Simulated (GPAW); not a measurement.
# Ta (P6_3/mmc) in GPAW: settings compared, part 2 of 2

GPAW 26.7.0. The steps go on from the part before.

## 4. Relaxation of cell and atoms, PBEsol+D3(BJ)

Contents of run.py:

```python
from ase import Atoms
from ase.calculators.mixing import SumCalculator
from ase.filters import FrechetCellFilter
from ase.io import write
from ase.optimize import BFGS
from dftd3.ase import DFTD3
from gpaw import GPAW, PW, setup_paths

setup_paths.insert(0, '.')

atoms = Atoms(['Ta', 'Ta'],
              cell=[[2.9003720726, 0.0, 0.0],
                    [-1.4501860363, 2.5117958953, 0.0],
                    [0.0, 0.0, 5.166274]],
              scaled_positions=[[0.3333333333, 0.6666666667, 0.25],
                                [0.6666666667, 0.3333333333, 0.75]],
              pbc=True)

calc = GPAW(mode=PW(600),
            xc='PBEsol',
            kpts={'size': (9, 9, 5), 'gamma': True},
            occupations={'name': 'fermi-dirac', 'width': 0.05},
            nbands=26,
            convergence={'density': 1e-05, 'forces': 0.0001},
            maxiter=150,
            txt='gpaw.txt')
atoms.calc = SumCalculator([calc, DFTD3(method='pbesol', damping='d3bj')])
opt = BFGS(FrechetCellFilter(atoms), trajectory='relax.traj', logfile='-')
done = opt.run(fmax=0.02, steps=60)
calc.write('gs.gpw')
write('result.traj', atoms)
print('Converged:', done)
print('Cell:', atoms.cell.cellpar().round(4))
print('Volume:', round(atoms.get_volume(), 4))
print(atoms.get_scaled_positions().round(5))
```

Potentials or basis: PAW data sets generated in the run's folder for this functional, pw.

On the command line:

```sh
$ gpaw-setup -f PBEsol Ta
$ OMP_NUM_THREADS=1 python run.py
```

gpaw.txt:

```text
__  _  _
 | _ |_)|_||  |
 |__||  | ||/\| - 26.7.0

Input parameters:
  mode=PW(ecut=600.0),
  convergence={'density': 1e-05, 'forces': 0.0001},
  kpts=MonkhorstPack(size=(9, 9, 5), gamma=True),
  maxiter=150,
  nbands=26,
  occupations=Occupations(name='fermi-dirac', width=0.05),
  xc=XC(name='PBEsol')

Diagonalizing LCAO Hamiltonian
Converting LCAO to pw mode

          Ta

        Ta

Atoms  # Å, Bohr magnetons
|   | symbol |         x |        y |        z |    initial magnetic moments |
|---|--------|-----------|----------|----------|-----------------------------|
| 0 |     Ta | -0.000000 | 1.674531 | 1.291568 | ( 0.0000,  0.0000,  0.0000) |
| 1 |     Ta |  1.450186 | 0.837265 | 3.874705 | ( 0.0000,  0.0000,  0.0000) |

Unit cell  # Å
| periodic |         x |        y |        z |  lengths |     angles |
|----------|-----------|----------|----------|----------|------------|
|      yes |  2.900372 | 0.000000 | 0.000000 | 2.900372 |  90.000000 |
|      yes | -1.450186 | 2.511796 | 0.000000 | 2.900372 |  90.000000 |
|      yes |  0.000000 | 0.000000 | 5.166274 | 5.166274 | 120.000000 |

Number of symmetries: 12
Symmetry operations  # r_c * U_cc + t_c -> r_c
|    | kind |            matrix            |
|----|------|------------------------------|
|  0 |  σ   |  1, 1, 0,  0,-1, 0,  0, 0, 1 |
|  1 |  S6  |  1, 1, 0, -1, 0, 0,  0, 0,-1 |
|  2 |  E   |  1, 0, 0,  0, 1, 0,  0, 0, 1 |
|  3 |  C2  |  1, 0, 0, -1,-1, 0,  0, 0,-1 |
|  4 |  C2  |  0, 1, 0,  1, 0, 0,  0, 0,-1 |
|  5 |  C3  |  0, 1, 0, -1,-1, 0,  0, 0, 1 |
|  6 |  S6  |  0,-1, 0,  1, 1, 0,  0, 0,-1 |
|  7 |  σ   |  0,-1, 0, -1, 0, 0,  0, 0, 1 |
|  8 |  σ   | -1, 0, 0,  1, 1, 0,  0, 0, 1 |
[... 172 lines left out ...]
Stress tensor  # eV/Ang^3
|        x |        y |        z |
|----------|----------|----------|
| 0.048128 | 0.000000 | 0.000000 |
| 0.000000 | 0.048128 | 0.000000 |
| 0.000000 | 0.000000 | 0.031595 |

Forces  # eV/Ang
|       x |        y |        z |
|---------|----------|----------|
| 0.00000 |  0.00000 | -0.00000 |  # Ta   0
| 0.00000 | -0.00000 |  0.00000 |  # Ta   1

Interpolating wave functions to new cell

          Ta
[... 417 lines left out ...]
Stress tensor  # eV/Ang^3
|         x |         y |         z |
|-----------|-----------|-----------|
| -0.045101 |  0.000000 | -0.000000 |
|  0.000000 | -0.045101 | -0.000000 |
| -0.000000 | -0.000000 | -0.048312 |

Forces  # eV/Ang
|       x |        y |        z |
|---------|----------|----------|
| 0.00000 | -0.00000 | -0.00006 |  # Ta   0
| 0.00000 |  0.00000 |  0.00006 |  # Ta   1

Interpolating wave functions to new cell

          Ta
[... 357 lines left out ...]
SCF iterations
|iter     | |      energy | eigst |  dens |force |
|---------|-|-------------|-------|-------|------|
|iter:   1| |  -20.570981 | -4.10 |       |      |
|iter:   2| |  -20.570978 | -7.15 | -3.46 |      |
|iter:   3| |  -20.570962c| -6.30 | -3.50 |      |
|iter:   4| |  -20.570962c| -7.58c| -4.47 |      |
|iter:   5| |  -20.570962c| -7.81c| -4.88 |      |
|iter:   6| |  -20.570962c| -8.77c| -5.97c|      |
|iter:   7| |  -20.570962c| -9.53c| -6.05c|-3.65 |
|iter:   8| |  -20.570962c|-10.28c| -6.53c|-5.09c|

Converged in 8 steps
Energy contributions relative to reference atoms: (reference = -848092.280618)

Energy contributions:
  Kinetic:          21.931773
  Coulomb:         -21.196414
  Zero:             -0.537189
  External:          0.000000
  Xc:              -20.757418
  Entropy:          -0.023425
  Spinorbit:         0.000000
  ----------------------------
  Free energy:     -20.582674
  Extrapolated:    -20.570962
[... 253 lines left out ...]
Forces  # eV/Ang
|        x |        y |        z |
|----------|----------|----------|
| -0.00000 | -0.00000 |  0.00003 |  # Ta   0
| -0.00000 |  0.00000 | -0.00003 |  # Ta   1

# Writing to gs.gpw (mode='')
```

stdout:

```text
Step          Energy          fmax
BFGS:    0      -21.953989        1.605075
BFGS:    1      -22.030211        0.888505
BFGS:    2      -22.060884        0.094575
BFGS:    3      -22.061066        0.037479
BFGS:    4      -22.061130        0.025455
BFGS:    5      -22.061290        0.003947
Converged: True
Cell: [  2.828    2.828    5.0771  90.      90.     120.    ]
Volume: 35.1652
[[0.33333 0.66667 0.25   ]
 [0.66667 0.33333 0.75   ]]
```

Results:

```
Free energy                            : -22.0729 eV
Relaxed volume                         : 17.58 Å³/atom
Relaxed cell                           : a = 2.828 Å, b = 2.828 Å, c = 5.077 Å, α = 90.00°, β = 90.00°, γ = 120.00°
Space group after relaxing (to 0.05 Å) : P6_3/mmc (No. 194)
Energy gained by relaxing              : 53.7 meV/atom
Ionic steps                            : 6
Pressure after relaxing                : 0.0 GPa
Band gap on the k mesh                 : none (metal or under the smearing width)
Dispersion energy per atom             : -0.745 eV
```

Step by step:
| step | energy change (eV) | largest force (eV/Å) | pressure (GPa) | volume (Å³) |
| --- | --- | --- | --- | --- |
| 1 | 0.0000 | 0.0000 | -12.79 | 37.64 |
| 2 | -0.0762 | 0.0001 | -7.18 | 36.44 |
| 3 | -0.1069 | 0.0001 | 0.53 | 35.07 |
| 4 | -0.1071 | 0.0000 | 0.01 | 35.15 |
| 5 | -0.1071 | 0.0000 | -0.03 | 35.16 |
| 6 | -0.1073 | 0.0000 | -0.03 | 35.17 |

Final structure:
```yaml
crystal:
  lattice:
    - [2.82802, 0.00000, 0.00000]
    - [-1.41401, 2.44914, 0.00000]
    - [0.00000, 0.00000, 5.07712]
  atoms:
    - { symbol: Ta, position: [0.33333, 0.66667, 0.25000] }
    - { symbol: Ta, position: [0.66667, 0.33333, 0.75000] }
```

Levels at points of the mesh, in eV from the Fermi level:
| k point | band 10 | band 11 | band 12 | band 13 | band 14 | band 15 | band 16 | band 17 |
| --- | --- | --- | --- | --- | --- | --- | --- | --- |
| (0.00, 0.00, 0.00) | -5.12 | -0.75 | 0.01 | 0.59 | 0.59 | 1.18 | 1.18 | 3.21 |

Caveat: the real-space grid changes only in steps as the cell moves; pairwise dispersion overbinds metals, which lowers pressure and volume. Spin-orbit coupling is left out, which matters for the levels of Ta.

## 5. Relaxation of cell and atoms, PBEsol+D3(BJ)+ATM

Edit run.py of step 4 so:

```diff
@@ -26,3 +26,3 @@
             txt='gpaw.txt')
-atoms.calc = SumCalculator([calc, DFTD3(method='pbesol', damping='d3bj')])
+atoms.calc = SumCalculator([calc, DFTD3(damping='d3bj', params_tweaks=dict(method='pbesol', atm=True))])
 opt = BFGS(FrechetCellFilter(atoms), trajectory='relax.traj', logfile='-')
```

Potentials or basis: PAW data sets generated in the run's folder for this functional, pw.

On the command line:

```sh
$ gpaw-setup -f PBEsol Ta
$ OMP_NUM_THREADS=1 python run.py
```

gpaw.txt:

```text
__  _  _
 | _ |_)|_||  |
 |__||  | ||/\| - 26.7.0

Input parameters:
  mode=PW(ecut=600.0),
  convergence={'density': 1e-05, 'forces': 0.0001},
  kpts=MonkhorstPack(size=(9, 9, 5), gamma=True),
  maxiter=150,
  nbands=26,
  occupations=Occupations(name='fermi-dirac', width=0.05),
  xc=XC(name='PBEsol')

Diagonalizing LCAO Hamiltonian
Converting LCAO to pw mode

          Ta

        Ta

Atoms  # Å, Bohr magnetons
|   | symbol |         x |        y |        z |    initial magnetic moments |
|---|--------|-----------|----------|----------|-----------------------------|
| 0 |     Ta | -0.000000 | 1.674531 | 1.291568 | ( 0.0000,  0.0000,  0.0000) |
| 1 |     Ta |  1.450186 | 0.837265 | 3.874705 | ( 0.0000,  0.0000,  0.0000) |

Unit cell  # Å
| periodic |         x |        y |        z |  lengths |     angles |
|----------|-----------|----------|----------|----------|------------|
|      yes |  2.900372 | 0.000000 | 0.000000 | 2.900372 |  90.000000 |
|      yes | -1.450186 | 2.511796 | 0.000000 | 2.900372 |  90.000000 |
|      yes |  0.000000 | 0.000000 | 5.166274 | 5.166274 | 120.000000 |

Number of symmetries: 12
Symmetry operations  # r_c * U_cc + t_c -> r_c
|    | kind |            matrix            |
|----|------|------------------------------|
|  0 |  σ   |  1, 1, 0,  0,-1, 0,  0, 0, 1 |
|  1 |  S6  |  1, 1, 0, -1, 0, 0,  0, 0,-1 |
|  2 |  E   |  1, 0, 0,  0, 1, 0,  0, 0, 1 |
|  3 |  C2  |  1, 0, 0, -1,-1, 0,  0, 0,-1 |
|  4 |  C2  |  0, 1, 0,  1, 0, 0,  0, 0,-1 |
|  5 |  C3  |  0, 1, 0, -1,-1, 0,  0, 0, 1 |
|  6 |  S6  |  0,-1, 0,  1, 1, 0,  0, 0,-1 |
[... 830 lines left out ...]
|        x |       y |        z |
|----------|---------|----------|
|  0.00000 | 0.00000 | -0.00002 |  # Ta   0
| -0.00000 | 0.00000 |  0.00002 |  # Ta   1

Interpolating wave functions to new cell

          Ta
[... 142 lines left out ...]
SCF iterations
|iter     | |      energy | eigst |  dens |force |
|---------|-|-------------|-------|-------|------|
|iter:   1| |  -20.579152 | -3.73 |       |      |
|iter:   2| |  -20.579146 | -6.85 | -3.30 |      |
|iter:   3| |  -20.579115c| -5.95 | -3.34 |      |
|iter:   4| |  -20.579115c| -7.88c| -4.32 |      |
|iter:   5| |  -20.579115c| -7.73c| -4.73 |      |
|iter:   6| |  -20.579116c| -8.70c| -5.90c|      |
|iter:   7| |  -20.579116c| -9.40c| -5.88c|-3.46 |
|iter:   8| |  -20.579116c|-10.06c| -6.45c|-4.98c|

Converged in 8 steps
Energy contributions relative to reference atoms: (reference = -848092.280618)

Energy contributions:
  Kinetic:          20.528911
  Coulomb:         -20.045592
  Zero:             -0.536109
  External:          0.000000
  Xc:              -20.514622
  Entropy:          -0.023408
  Spinorbit:         0.000000
  ----------------------------
  Free energy:     -20.590820
  Extrapolated:    -20.579116
[... 189 lines left out ...]
SCF iterations
|iter     | |      energy | eigst |  dens |force |
|---------|-|-------------|-------|-------|------|
|iter:   1| |  -20.579715 | -3.08 |       |      |
|iter:   2| |  -20.579686 | -6.27 | -2.95 |      |
|iter:   3| |  -20.579534c| -5.53 | -2.99 |      |
|iter:   4| |  -20.579532c| -7.29 | -3.98 |      |
|iter:   5| |  -20.579532c| -7.74c| -4.50 |      |
|iter:   6| |  -20.579532c| -8.57c| -5.54c|      |
|iter:   7| |  -20.579532c| -9.15c| -5.65c|-3.23 |
|iter:   8| |  -20.579532c|-10.04c| -6.19c|-4.78c|

Converged in 8 steps
Energy contributions relative to reference atoms: (reference = -848092.280618)

Energy contributions:
  Kinetic:          20.509775
  Coulomb:         -20.027514
  Zero:             -0.536144
  External:          0.000000
  Xc:              -20.514071
  Entropy:          -0.023157
  Spinorbit:         0.000000
  ----------------------------
  Free energy:     -20.591111
  Extrapolated:    -20.579532
[... 38 lines left out ...]
Forces  # eV/Ang
|        x |        y |        z |
|----------|----------|----------|
|  0.00000 | -0.00000 |  0.00002 |  # Ta   0
| -0.00000 |  0.00000 | -0.00002 |  # Ta   1

# Writing to gs.gpw (mode='')
```

stdout:

```text
Step          Energy          fmax
BFGS:    0      -21.832357        1.485108
BFGS:    1      -21.896855        0.818542
BFGS:    2      -21.922418        0.095180
BFGS:    3      -21.922585        0.045064
BFGS:    4      -21.922681        0.026548
BFGS:    5      -21.922882        0.009703
Converged: True
Cell: [  2.8334   2.8334   5.0886  90.      90.     120.    ]
Volume: 35.3795
[[0.33333 0.66667 0.25   ]
 [0.66667 0.33333 0.75   ]]
```

Results:

```yaml
Free_energy: -21.9345 eV
Relaxed_volume: 17.69 Å³/atom
Relaxed_cell: a = 2.833 Å, b = 2.833 Å, c = 5.089 Å, α = 90.00°, β = 90.00°, γ = 120.00°
Space_group_after_relaxing_to_0.05_Å: P6_3/mmc (No. 194)
Energy_gained_by_relaxing: 45.3 meV/atom
Ionic_steps: 6
Pressure_after_relaxing: -0.1 GPa
Band_gap_on_the_k_mesh: none (metal or under the smearing width)
Dispersion_energy_per_atom: -0.672 eV
```

The path:
```
step  energy change (eV)  largest force (eV/Å)  pressure (GPa)  volume (Å³)
   1              0.0000                0.0000          -11.77        37.64
   2             -0.0645                0.0001           -6.54        36.54
   3             -0.0901                0.0001            0.45        35.29
   4             -0.0902                0.0000            0.03        35.36
   5             -0.0903                0.0000           -0.05        35.37
   6             -0.0905                0.0000           -0.07        35.38
```

Final structure:
```
Ta
1.0
     2.83342    0.00000    0.00000
    -1.41671    2.45382    0.00000
     0.00000    0.00000    5.08859
Ta
2
Direct
  0.33333 0.66667 0.25000
  0.66667 0.33333 0.75000
```

Caveat: the real-space grid changes only in steps as the cell moves; pairwise dispersion overbinds metals, which lowers pressure and volume. The run has no spin-orbit coupling, so splittings on Ta are missing.

## 6. The runs side by side

```tsv
level	gap on the mesh (eV)	pressure (GPa)	relaxed volume (Å³/atom)
PBEsol	none	-0.1	18.16
PBEsol+D3	none	-0.1	17.69
PBEsol+D3(BJ)	none	0.0	17.58
PBEsol+D3(BJ)+ATM	none	-0.1	17.69
```

Alike in all rows: task relaxation of cell and atoms; potentials or basis PAW data sets generated in the run's folder for this functional, pw; no spin polarisation; cell relaxed; k mesh 9 × 9 × 5; cutoff (eV) 600; smearing fermi-dirac 0.05 eV.

Caveats: the real-space grid changes only in steps as the cell moves; pairwise dispersion overbinds metals, which lowers pressure and volume (some runs).

Absolute energies hang on the potentials; compare differences alone.
